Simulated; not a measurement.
The system is TePd.

```
Te Pd
1.0
     4.15210    0.00000    0.00000
    -2.07605    3.59582    0.00000
     0.00000    0.00000    5.67190
Te Pd
2 2
Cartesian
  2.0761 1.1986 4.2539
  0.0000 2.3972 1.4180
  0.0000 0.0000 2.8359
  0.0000 0.0000 0.0000
```

```yaml
Program: an electronic-structure code
Task: relaxation of cell and atoms
Functional: BLYP
Dispersion: D4
Potentials_or_basis: built-in PAW
Cutoff: "420 eV (not typed: the program's choice for these potentials)"
k_mesh: 7 × 7 × 5
Occupations: fermi-dirac, width 0.05 eV
Spin: no spin polarisation
```

At the start: volume 21.17 Å³/atom.

Where does the relaxation end?

It ends after 4 steps and the volume is 22.02 Å³/atom (+4.0 %); space group P6_3/mmc (No. 194, to 0.05 Å).

Step by step:
```csv
step,energy change (eV),largest force (eV/Å),volume (Å³)
1,0.0000,0.0000,84.68
2,-0.0434,0.0000,88.16
3,-0.0436,0.0000,88.07
4,-0.0445,0.0000,88.07
```

Final structure:
```
CELL_PARAMETERS angstrom
4.19153 0.00000 0.00000
-2.09577 3.62997 0.00000
0.00000 0.00000 5.78849
ATOMIC_POSITIONS crystal
Te 0.66667 0.33333 0.75000
Te 0.33333 0.66667 0.25000
Pd 0.00000 0.00000 0.50000
Pd 0.00000 0.00000 0.00000
```

Caveat: the plane-wave basis is chosen anew once the cell has moved, so the energies of steps on either side of that aren't comparable; the PAW data sets come from PBE, with cores solved anew for the run's functional, which leaves a small shift of forces and pressure.

Time and hardware: the BLYP+D4 cell relaxation behind this (4 atoms in its input) needed 3.7 s on 2 threads of AMD EPYC 9R45 (Zen 5), with a peak memory of 0.48 GiB. Command: `dft run input.yaml --threads 2 --pin off --max-ram 5632MiB --backend cpu --events-out ev --progress --plain --runs-dir out`. The host was shared, and the program was a development build.
